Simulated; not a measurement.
## TiGeSb under pressure: fit and missing row

TiGeSb, P4/nmm, a = 3.674 Å, c = 8.146 Å. The structure is a COD entry; whether it is the stable form wasn't checked. The program: PBEsol, PAW, 420 eV, Γ-centred 10×10×6 mesh on 6 atoms, Gaussian smearing 0.10 eV; no spin polarisation. Cell and atoms are relaxed at each pressure, and no other structure is tried, so the rows at high pressure may lie past a change of phase.

| V (Å³/atom) | P (GPa) |
| --- | --- |
| ? | 60.02 |
| 15.302 | 30.00 |
| 16.479 | 14.98 |
| 17.215 | 8.01 |
| 17.868 | 2.99 |
| 18.329 | 0.00 |
| 18.867 | -3.00 |

Q: Take V0 = 18.329 Å³/atom, fit the third-order Birch–Murnaghan form to the other rows, and predict the missing volume.

A: With the Eulerian strain f = ½[(V0/V)^(2/3) − 1] and y = P/[3f(1 + 2f)^(5/2)], the form is the line y = B0 + 1.5 B0 (B0′ − 4) f. Rows (f, y): 0.06394, 115.8; 0.03675, 113.8; 0.02134, 112.7; 0.00856, 111.6; -0.00955, 109.9. Means f = 0.02421, y = 112.76; Σ(Δf)² = 0.003129, ΣΔfΔy = 0.2487; the slope is their ratio. y = 110.8 + 79.49 f GPa, so B0 = 110.8 GPa and B0′ = 4 + 2 × (79.49)/(3 × 110.8) = 4.48. P = 60.02 GPa is met at f = 0.10451 (y = 119.11), so V = V0 (1 + 2f)^(−3/2) = 13.788 Å³/atom. The run gave 13.768 Å³/atom, so the fit is 0.020 Å³/atom too high, 0.39 % of the span of the series, against an rms of 0.001 Å³/atom on the fitted rows. The row lies outside the fitted range. The points of y bend away from a line: a fourth-order term fitted to them gives P = 59.98 GPa at this row's volume (the line 60.51, the run 60.02).

Timing: 7 of the runs behind this (inputs of 6 atoms) took 1.9 to 3.3 min of wall time each (median 2.7 min), on one thread of Arm Neoverse V1 or Arm Neoverse V2. Among them: PBEsol cell relaxation, 3.3 min. Launch command: `dft run input.yaml --threads 1 --pin off --max-ram 2560MiB --backend cpu --events-out ev --progress --plain --runs-dir out`. The hosts were shared with other jobs. The program was a development build.
